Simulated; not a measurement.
# NiPt (P4/mmm) in the unnamed code: settings compared

One crystal, NiPt, is run at these levels: HSE06, HSE03; tasks: band structure.

Everything below comes from runs of the unnamed code. Logs are shortened: lines on timing, memory, paths and dates and some standing lists are left out, and cuts for length are marked.

### 1 The structure

It takes space group P4/mmm (No. 123, tetragonal). The conventional cell has a = 2.710 Å, b = 2.710 Å, c = 3.578 Å, α = 90.00°, β = 90.00°, γ = 90.00°. Pt (site symmetry 4/mmm) is surrounded by 8 Ni at 2.62 Å and 4 Pt at 2.71 Å. Around Ni (site symmetry 4/mmm) lie 8 Pt at 2.62 Å and 4 Ni at 2.71 Å.

The cell comes from a database or a generator and needn't be the stable form of this composition.

### 2 Band structure, HSE06, collinear spin, ferromagnetic start

File input:

```
crystal:
  lattice:
    - [2.7099397941, 0.0, 0.0]
    - [0.0, 2.7099397941, 0.0]
    - [0.0, 0.0, 3.57832]
  atoms:
    - { symbol: Pt, position: [0.0, 0.0, 0.0] }
    - { symbol: Ni, position: [0.5, 0.5, 0.5], spin: 1.0 }
hamiltonian:
  xc: hse06
  pseudopotentials: { kind: paw }
magnetization:
  spin_polarized: true
kpoints:
  mp_grid: { grid: [5, 5, 4] }
  band_path:
    path:
      - [[0.0, 0.0, 0.0], [0.0, 0.5, 0.0], [0.5, 0.5, 0.0], [0.0, 0.0, 0.0], [0.0, 0.0, 0.5], [0.0, 0.5, 0.5], [0.5, 0.5, 0.5], [0.0, 0.0, 0.5]]
      - [[0.0, 0.5, 0.0], [0.0, 0.5, 0.5]]
      - [[0.5, 0.5, 0.0], [0.5, 0.5, 0.5]]
    npoints: 4
scf:
  occupations: { method: fermi_dirac, width: 0.05 }
  n_extra_bands: 6
output:
  forces: true
  stress: true
  eigenvalues: true
  fatbands: false
```

Potentials or basis: unnamed-code PAW.

The log of the run:

```text
Warning: output.stress: scf.convergence.dr2_threshold = 1e-7 eV (the SCF's general default) is looser than the 2e-10 eV advised for a printed stress (1e-10 eV for each atom of the cell: 2). What an SCF threshold leaves in a stress goes as its square root, and in the free energy as the threshold itself, and one threshold admits the most on a small cell: of the crystals measured, under no hybrid functional and no lock of the moments, on runs that ended without the residual-converged pass, on stresses that held no estimate of that error, the worst erred by over 100 MPa in a component at 1e-7 eV an atom and by under 5 at 1e-10. Set scf.convergence.dr2_threshold to 2e-10 eV or tighter. The threshold is an SCF's pass mark: one that does not reach it within its budget of iterations ends unconverged, or closes short of it on a stop that the run arms, and scf.convergence.dr2_threshold's page says what that costs each kind of run
Warning: output.stress: scf.exx.energy_threshold = 1e-6 eV is looser than the 2e-8 eV advised for a stress under a hybrid functional (1e-8 eV for each atom of the cell: 2). Every SCF of the exchange loop can meet its threshold on dr2 while the loop round them stops early: no threshold on dr2 bounds what that leaves in the stress. Set scf.exx.energy_threshold to 2e-8 eV or tighter. The threshold is the loop's pass mark: a loop that does not reach it within its budget of cycles ends unconverged, and scf.exx.energy_threshold's page has the law
scf.n_extra_bands = 6 over 18 filled bands (N_el = 36.0): the run solves 24 bands
GPUs: using 1 of 1 available (devices: 1).
Engine: dft, x86_64-unknown-linux-gnu
Pseudopotentials: kind: paw
Pseudopotential: Pt, paw, valence charge 18, recommended cutoff 420 eV (normal), Pt.paw
Pseudopotential: Ni, paw, valence charge 18, recommended cutoff 420 eV (normal), Ni.paw
Functional definition: HSE06
  parameter a = 0.25
  parameter omega = 0.11/bohr
  exchange = pbe_x - a*pbe_x_sr(omega) + a*exact_x_sr(omega)
  correlation = pbe_c
device memory: the entry about to start is reckoned to put 0.8 GiB on a device that reports 49.6 GiB free (of which the cap on the GPU budget leaves the run 18.0 GiB)
GPU FFT provider: cuFFT
GPU libraries: cuBLAS 13.8.2, cuFFT 12.4.0, cuSOLVER 12.3.4
Crystal: 2 atoms, lattice volume = 26.278 Å³
Basis set: ecut = 420 eV, 519 PW (Γ), exchange–correlation on 40×40×48 points (8 copies of the dense FFT grid, shifted against one another)
Bands: 24, of which v1, the nominal top of the filled ones, is band 18 counted from 1 (17 counted from 0)
Symmetry: 16 space group operations
Space group: P4/mmm (ITA 123), of the structure as read, at distance tolerance 3.0e-5 Å
Magnetic group: BNS 123.339 (UNI 999), of the structure as read, at distance tolerance 3.0e-5 Å
k-points: 18 of 100
Non-local potential: Pt, projectors of the file, l = 0: 3, l = 1: 2, l = 2: 2, l = 3: 1
Non-local potential: Ni, projectors of the file, l = 0: 3, l = 1: 2, l = 2: 3, l = 3: 1
PAW form: soft (Blöchl's): semilocal exchange-correlation on the pseudo side does not see the compensation charge
PAW frozen core: Pt, regenerated for the run's functional, and the local potential with it (the file was generated under x = pbe(κ = 0.804, μ = 0.2195149727645171), c = pbe(β = 0.06672455060314922))
PAW frozen core: Ni, regenerated for the run's functional, and the local potential with it (the file was generated under x = pbe(κ = 0.804, μ = 0.2195149727645171), c = pbe(β = 0.06672455060314922))
PAW one-centre angular grid: Pt, 590 points (default); XC on 64 Gauss nodes
PAW one-centre angular grid: Ni, 590 points (default); XC on 96 Gauss nodes
Initial density: superposition of atomic densities (chi_scale 0.1, normalization cell)
Starting moments: Σ|m| = 1 μB on 1 of 2 sites
Initial wavefunctions: pseudopotential atomic-orbital guess
GPU buffer pool allocated for 9600 grid points (all kernels)
GPU transforms: local potential and band sums: pruned to the plane-wave sphere, on 18×18×24
Functional: x = pbe(κ = 0.804, μ = 0.2195149727645171), c = pbe(β = 0.06672455060314922), warm-up for x = pbe(κ = 0.804, μ = 0.2195149727645171) + 0.25 (exact − pbe) at short range (hse, ω = 0.20786987370883472 Å⁻¹), c = pbe(β = 0.06672455060314922); HSE06 as pw.x's `hse` composes it (authors' and Libxc's form: `xc: wpbeh`)
iter 1 solved again at ethr=7.85e-2 eV; its pass at ethr=1.00e-1 eV (dr2=2.83e1 eV) is discarded
SCF iter   1: F=—  HF=-18365.916640 eV  |F-HF|=—  |Δ(HF+E_count)|=         —  Δρ=2.16e-1 (↑9.61e-2 ↓2.16e-1)  dr2=2.83e1  dr2_m=1.29e0  M=0.225 μB ∫|m|=0.242 μB  β_m=0.30  ethr=7.85e-2  ⟨swp⟩=2.0  Hψ=4187  notcnv=0
preconditioner: auto → none  [metal: Δε(μ)=0.019 eV  Ē_g=11.962 eV  σ=0.050 eV  W_gap=0.09  n_scr=6 (ndim 8)  ℏωp=32.4 eV  f_vac=0.000  D(μ)=2.98/eV (n_scr^D=36)  sad-step TF]
SCF iter   2: F=—  HF=-18363.505638 eV  |F-HF|=—  |Δ(HF+E_count)|=    2.41e0  Δρ=9.68e-2 (↑6.33e-2 ↓9.68e-2)  dr2=3.34e0  dr2_m=1.02e-1  M=1.099 μB ∫|m|=1.108 μB  β_m=1.00  ethr=7.85e-2  ⟨swp⟩=2.1  Hψ=1733  notcnv=0
SCF iter   3: F=—  HF=-18362.794935 eV  |F-HF|=—  |Δ(HF+E_count)|=   7.11e-1  Δρ=4.31e-2 (↑1.44e-2 ↓4.31e-2)  dr2=7.07e-1  dr2_m=9.13e-2  M=0.956 μB ∫|m|=0.984 μB  β_m=0.30  ethr=9.27e-3  ⟨swp⟩=3.3  Hψ=2022  notcnv=0  defer=5
SCF iter   4: F=—  HF=-18362.760114 eV  |F-HF|=—  |Δ(HF+E_count)|=   3.48e-2  Δρ=1.75e-2 (↑1.17e-2 ↓1.75e-2)  dr2=1.01e-1  dr2_m=1.39e-2  M=1.179 μB ∫|m|=1.211 μB  β_m=1.00  ethr=1.96e-3  ⟨swp⟩=2.5  Hψ=1747  notcnv=0  defer=6
SCF iter   5: F=—  HF=-18362.769290 eV  |F-HF|=—  |Δ(HF+E_count)|=   9.18e-3  Δρ=1.67e-2 (↑5.38e-3 ↓1.67e-2)  dr2=1.03e-1  dr2_m=1.07e-2  M=1.147 μB ∫|m|=1.188 μB  β_m=0.30  ethr=2.81e-4  ⟨swp⟩=3.5  Hψ=2093  notcnv=0  defer=9
[... 90 lines left out ...]
hybrid outer 2: dexx = +4.101e-4 eV, tail = 4.20e-6 eV, Δε = 7.24e-2 eV (about 4.82e-3 eV left of the loop's levels)
GPU FFT provider: cuFFT
GPU libraries: cuBLAS 13.8.2, cuFFT 12.4.0, cuSOLVER 12.3.4
GPU buffer pool allocated for 9600 grid points (all kernels)
GPU transforms: local potential and band sums: pruned to the plane-wave sphere, on 18×18×24
Exchange kernel: α = 0.2500, screened, ω = 0.2079 Å⁻¹, Wigner–Seitz truncation, v(0) = 1014.1751 eV·Å³, q-mesh 5×5×4, nearest image of the exchange supercell L = 13.55 Å, pair-density grid 15×15×18, without the augmentation charges, whose exchange is taken in its separable form by FFT convolution over the k-point mesh (sized by the pseudopotential files, 18×18×25 at the most), smooth part of the exact exchange by density-matrix convolution in up to 1.22 GiB of GPU memory as planned if the GPU has room (build and FFT work areas not counted)
Frozen-core exchange: fock
SCF iter   1: F=—  HF=-18363.393806 eV  |F-HF|=—  |Δ(HF+E_count)|=         —  Δρ=5.45e-5 (↑1.07e-5 ↓5.45e-5)  dr2=6.26e-7  dr2_m=2.41e-7  M=1.568 μB ∫|m|=1.889 μB  β_m=0.30  ethr=5.81e-8  ⟨swp⟩=2.7  Hψ=1755  notcnv=0
preconditioner: auto → none  [metal: Δε(μ)=0.083 eV  Ē_g=13.922 eV  σ=0.050 eV  W_gap=0.38  n_scr=6 (ndim 8)  ℏωp=32.4 eV  f_vac=0.000  D(μ)=0.99/eV (n_scr^D=6)]
SCF iter   2: F=—  HF=-18363.393806 eV  |F-HF|=—  |Δ(HF+E_count)|=   1.59e-7  Δρ=2.80e-5 (↑2.80e-5 ↓1.98e-5)  dr2=2.05e-7  dr2_m=7.06e-8  M=1.568 μB ∫|m|=1.889 μB  β_m=0.30  ethr=1.42e-9  ⟨swp⟩=3.3  Hψ=1821  notcnv=0
SCF iter   3: F=—  HF=-18363.393806 eV  |F-HF|=—  |Δ(HF+E_count)|=   1.33e-8  Δρ=3.38e-5 (↑1.05e-5 ↓3.38e-5)  dr2=1.66e-7  dr2_m=1.13e-7  M=1.568 μB ∫|m|=1.889 μB  β_m=0.41  ethr=5.02e-10  ⟨swp⟩=3.1  Hψ=1682  notcnv=0
SCF iter   4: F=-18363.393806 eV  HF=-18363.393806 eV  |F-HF|=4.33e-9  |Δ(HF+E_count)|=   7.23e-8  Δρ=4.79e-6 (↑4.12e-6 ↓4.79e-6)  dr2=6.02e-9  dr2_m=2.53e-9  M=1.568 μB ∫|m|=1.889 μB  ethr=3.36e-10  ⟨swp⟩=3.7  Hψ=1878  notcnv=0
SCF 4 converged in 4 iterations: F = -18363.393806 eV  dr2 = 6.02e-9
  Residual-converged pass: ⟨swp⟩=3.0  Hψ=1897  notcnv=0  max |occ|·‖R‖ = 2.4e-6 eV (tolerance 2.4e-6 eV)  dr2=5.88e-9  dr2_m=2.48e-9  dr2_onsite=2.94e-9  max |Δocc| = 5.8e-11
hybrid outer 3: dexx = +4.049e-7 eV, tail = 2.58e-8 eV, Δε = 2.39e-3 eV (about 4.44e-4 eV left of the loop's levels), ΔF = 5.05e-29 eV/Å (tail 2.23e-29)
device memory: the entry about to start is reckoned to put 0.4 GiB on a device that reports 73.5 GiB free (of which the cap on the GPU budget leaves the run 18.0 GiB)
NSCF: frozen V_eff on 39 k-points, pencils in batches of 32, up to order 108
this state was not tested for a lower state beside it, because the functional holds exact exchange (a hybrid, or Hartree-Fock), whose exchange loop this test does not read (fock_operator); the stability check (scf.self_checks: high) cannot read this state: a pseudopotential is PAW: the check reads norm-conserving sets alone
hybrid SCF converged: 3 outer / 46 inner (+20 warm-up), last move |dexx| = 4.05e-7 eV, tail = 2.58e-8 eV
Magnetization: 1.5676 μB (18.7838 up, 17.2162 down)
Absolute magnetization: 1.8895 μB (∫|ρ↑−ρ↓|, with the PAW one-centre terms)
Spin contamination: 0.1120 ħ² per cell (⟨S²⟩ above its minimum at these occupations)
Per-site moments (μB) at R_I (Å): [(0.3594757477315421, 1.081425245951643), (1.3392614406835297, 1.081425245951643)]
Free energy (F): -18363.393806 eV
Frozen-core exchange: fock
Harris-Foulkes:  -18363.393806 eV  (|F-HF|=4.33e-9)
Internal energy: -18363.386275 eV  (E = F + TS)
E sigma→0 (E₀):  -18363.390041 eV
Entropy (-TS):   -0.007531 eV (-3.765 meV/atom)
Fermi energy:    20.361830 eV
--- Per-component energies (eV) ---
  E_band       = -511.417232
  E_kinetic    = 919.776750
  E_local      = -5022.536252  (includes V_loc(G=0)·N_el)
  E_nonlocal   = 842.809831
  E_hartree    = 2044.227893
  E_xc         = -276.773090
  E_vxc        = -326.692705  (∫ρ·V_xc dr)
  E_exx        = -160.569324  (= α·E_x^exact, valence–valence)
  E_paw        = -10997.755995  (= ΣΔE_a)
  E_vpaw       = -692.087033  (= ΣTr[D̂ρ^β])
  E_aug_tail   = 0.000786  (compensation charges beyond the density's cutoff)
  E_ewald      = -5710.322807
  E_core_change = -2.244063  (= ΣΔE_core)
  E_smearing   = -0.007531  (= −TS)
  E_closure    = -0.000003  (closes the sum)
  Σ components = -18363.393806   (vs F -18363.393806, Δ=3.64e-12)
--- Forces (eV/Å), atoms counted from 1 ---
  atom   1  Pt    -0.00000000    -0.00000000     0.00000000
  atom   2  Ni     0.00000000     0.00000000     0.00000000
  max |Σ_I F_I| component: 9.78e-29 eV/Å
--- Stress (GPa, compression-positive) ---
       11.314056       0.000000       0.000000
        0.000000      11.314056       0.000000
        0.000000       0.000000       3.780512
  P = ⅓ Tr σ = 8.8029 GPa (88.029 kbar)
--- Band table (eV; the first three rows and the last of 36) ---
  k-point 0 ↑: bands = ["-90.3702", "-82.0441", "-50.0757", "-48.7669", "-48.7669", "-34.9980", "-34.8791", "-34.8791", "9.9210", "13.0398", "13.3784", "14.8213", "14.8213", "16.3192", "16.8238", "17.2150", "19.1539", "19.1539", "19.6629", "24.0276", "32.5725", "33.3071", "33.3071", "39.7179"]
  k-point 1 ↑: bands = ["-90.3702", "-82.0443", "-50.0756", "-48.7667", "-48.7667", "-35.0051", "-34.8795", "-34.8795", "10.8342", "13.4368", "13.6759", "15.0266", "15.0266", "15.9307", "16.8749", "16.9136", "18.5702", "18.5702", "19.5520", "20.8569", "35.0061", "35.0061", "36.2212", "37.9700"]
  k-point 2 ↑: bands = ["-90.3702", "-82.0443", "-50.0753", "-48.7663", "-48.7663", "-35.0108", "-34.8797", "-34.8797", "12.2216", "13.9782", "14.1325", "15.2983", "15.2983", "15.3842", "16.4847", "17.0118", "17.9009", "17.9561", "17.9561", "19.4331", "37.2515", "37.7691", "38.4027", "38.4027"]
  k-point 17 ↓: bands = ["-88.1409", "-81.6854", "-46.9409", "-46.7944", "-46.7939", "-34.7422", "-34.7406", "-34.5598", "14.1523", "14.9589", "15.3003", "16.4310", "17.0077", "18.4031", "18.6556", "18.6708", "19.0889", "21.8644", "26.5398", "26.8492", "29.5783", "30.7582", "31.1895", "32.7743"]
```

Wall time 52 s (1 × NVIDIA H100 80GB HBM3 with 2 threads of AMD EPYC 7R13 (Zen 3), shared host); peak memory 1.7 GiB.

What came out:

```
Free energy            : -18363.3938 eV
Pressure               : 8.8 GPa
Band gap on the k mesh : none (metal or under the smearing width)
Net moment             : 1.57 μB per cell
Absolute moment        : 1.89 μB per cell
Site moments           : Pt +0.36; Ni +1.34 μB
```

Stress tensor (GPa, compression positive):
```
11.31  0.00  0.00
 0.00 11.31  0.00
 0.00  0.00  3.78
```

Levels at the corners of the path, in eV from the Fermi level:
Spin up:
| point | band 15 | band 16 | band 17 | band 18 | band 19 | band 20 | band 21 | band 22 | band 23 | band 24 |
| --- | --- | --- | --- | --- | --- | --- | --- | --- | --- | --- |
| Γ | -3.54 | -3.15 | -1.21 | -1.21 | -0.70 | 3.67 | 12.21 | 12.95 | 12.95 | 19.36 |
| X | -4.94 | -3.90 | -2.97 | -1.73 | -0.96 | 3.01 | 12.05 | 12.25 | 15.32 | 15.56 |
| M | -1.94 | -1.94 | -1.11 | 0.93 | 2.17 | 2.17 | 9.19 | 10.92 | 12.30 | 14.55 |
| Γ | -3.54 | -3.15 | -1.21 | -1.21 | -0.70 | 3.67 | 12.21 | 12.95 | 12.95 | 19.36 |
| Z | -3.88 | -3.35 | -2.46 | -2.41 | -2.41 | -0.93 | 16.89 | 17.41 | 18.04 | 18.04 |
| R | -2.87 | -1.93 | -0.92 | -0.86 | -0.18 | -0.09 | 5.92 | 8.01 | 18.13 | 18.40 |
| A | -4.17 | -2.87 | -1.58 | 0.90 | 7.90 | 7.90 | 8.03 | 9.28 | 10.29 | 10.29 |
| Z | -3.88 | -3.35 | -2.46 | -2.41 | -2.41 | -0.93 | 16.89 | 17.41 | 18.04 | 18.04 |
| X | -4.94 | -3.90 | -2.97 | -1.73 | -0.96 | 3.01 | 12.05 | 12.25 | 15.32 | 15.56 |
| R | -2.87 | -1.93 | -0.92 | -0.86 | -0.18 | -0.09 | 5.92 | 8.01 | 18.13 | 18.40 |
| M | -1.94 | -1.94 | -1.11 | 0.93 | 2.17 | 2.17 | 9.19 | 10.92 | 12.30 | 14.55 |
| A | -4.17 | -2.87 | -1.58 | 0.90 | 7.90 | 7.90 | 8.03 | 9.28 | 10.29 | 10.29 |
Spin down:
```
point  band 13  band 14  band 15  band 16  band 17  band 18  band 19  band 20  band 21  band 22
    Γ    -2.49    -2.36    -2.36    -2.20    -0.12     2.49     2.49     3.52    12.37    12.92
    X    -4.26    -2.68    -2.50    -1.02    -0.84    -0.33     1.23     3.50    12.12    13.39
    M    -2.29    -1.64    -0.22     1.86     1.86     1.96     2.62     2.62     9.48    11.29
    Γ    -2.49    -2.36    -2.36    -2.20    -0.12     2.49     2.49     3.52    12.37    12.92
    Z    -3.30    -2.29    -1.84    -1.83    -1.83    -0.50     0.92     0.92    16.93    17.42
    R    -3.29    -2.71    -1.79    -0.41    -0.30     0.33     1.67     2.26     7.33     8.45
    A    -3.33    -1.64    -1.32    -1.25    -1.25     2.04     8.31     9.03     9.03     9.65
    Z    -3.30    -2.29    -1.84    -1.83    -1.83    -0.50     0.92     0.92    16.93    17.42
    X    -4.26    -2.68    -2.50    -1.02    -0.84    -0.33     1.23     3.50    12.12    13.39
    R    -3.29    -2.71    -1.79    -0.41    -0.30     0.33     1.67     2.26     7.33     8.45
    M    -2.29    -1.64    -0.22     1.86     1.86     1.96     2.62     2.62     9.48    11.29
    A    -3.33    -1.64    -1.32    -1.25    -1.25     2.04     8.31     9.03     9.03     9.65
```

Caveat: the k mesh is coarse (spacing up to 0.46 Å⁻¹), so the values aren't converged, least of all with exact exchange; the magnetic or orbital state may not be the lowest; spin-orbit coupling is left out, which moves the levels of the heavy elements; the PAW data sets come from PBE, with cores solved anew for the run's functional, which leaves a small shift of forces and pressure; the thresholds are loose for stress.

### 3 Band structure, HSE03, collinear spin, ferromagnetic start

input, as its differences from that of step 2:

```diff
@@ -9,3 +9,3 @@
 hamiltonian:
-  xc: hse06
+  xc: { exchange: pbe, correlation: pbe, exx: { coeff: 0.25, omega: 0.3 } }
   pseudopotentials: { kind: paw }
```

Potentials or basis: unnamed-code PAW.

Wall time 51 s (1 × NVIDIA H100 80GB HBM3 with 2 threads of AMD EPYC 7R13 (Zen 3), shared host); peak memory 1.7 GiB.

Results (log left out):

- Free energy: -18363.3939 eV
- Pressure: 9.1 GPa
- Band gap on the k mesh: none (metal or under the smearing width)
- Net moment: 1.59 μB per cell
- Absolute moment: 1.89 μB per cell
- Site moments: Pt +0.37; Ni +1.34 μB

Stress tensor (GPa, compression positive):
```
11.65  0.00  0.00
 0.00 11.65  0.00
 0.00  0.00  4.14
```

Levels at the corners of the path, in eV from the Fermi level:
Spin up:
| point | band 17 | band 18 | band 19 | band 20 | band 21 | band 22 |
| --- | --- | --- | --- | --- | --- | --- |
| Γ | -1.12 | -1.12 | -0.62 | 3.54 | 12.01 | 12.77 |
| X | -2.88 | -1.64 | -0.89 | 2.89 | 11.88 | 12.07 |
| M | -1.01 | 0.95 | 2.08 | 2.08 | 8.99 | 10.73 |
| Γ | -1.12 | -1.12 | -0.62 | 3.54 | 12.01 | 12.77 |
| Z | -2.40 | -2.31 | -2.31 | -0.85 | 16.72 | 17.24 |
| R | -0.85 | -0.78 | -0.17 | -0.08 | 5.76 | 7.84 |
| A | -1.50 | 0.94 | 7.73 | 7.73 | 7.86 | 9.13 |
| Z | -2.40 | -2.31 | -2.31 | -0.85 | 16.72 | 17.24 |
| X | -2.88 | -1.64 | -0.89 | 2.89 | 11.88 | 12.07 |
| R | -0.85 | -0.78 | -0.17 | -0.08 | 5.76 | 7.84 |
| M | -1.01 | 0.95 | 2.08 | 2.08 | 8.99 | 10.73 |
| A | -1.50 | 0.94 | 7.73 | 7.73 | 7.86 | 9.13 |
Spin down:
```csv
point,band 14,band 15,band 16,band 17,band 18,band 19,band 20,band 21
Γ,-2.27,-2.27,-2.05,0.00,2.31,2.31,3.43,12.19
X,-2.56,-2.34,-0.97,-0.82,-0.24,1.07,3.38,11.96
M,-1.49,-0.11,1.84,1.84,1.90,2.45,2.45,9.31
Γ,-2.27,-2.27,-2.05,0.00,2.31,2.31,3.43,12.19
Z,-2.22,-1.75,-1.75,-1.68,-0.40,0.78,0.78,16.77
R,-2.60,-1.64,-0.36,-0.24,0.31,1.55,2.08,7.16
A,-1.49,-1.22,-1.19,-1.19,1.93,8.15,8.86,8.86
Z,-2.22,-1.75,-1.75,-1.68,-0.40,0.78,0.78,16.77
X,-2.56,-2.34,-0.97,-0.82,-0.24,1.07,3.38,11.96
R,-2.60,-1.64,-0.36,-0.24,0.31,1.55,2.08,7.16
M,-1.49,-0.11,1.84,1.84,1.90,2.45,2.45,9.31
A,-1.49,-1.22,-1.19,-1.19,1.93,8.15,8.86,8.86
```

Caveat: the k mesh is coarse (spacing up to 0.46 Å⁻¹), so the values aren't converged, least of all with exact exchange; the magnetic or orbital state may not be the lowest; spin-orbit coupling is left out, which moves the levels of the heavy elements; the PAW data sets come from PBE, with cores solved anew for the run's functional, which leaves a small shift of forces and pressure; the thresholds are loose for stress.
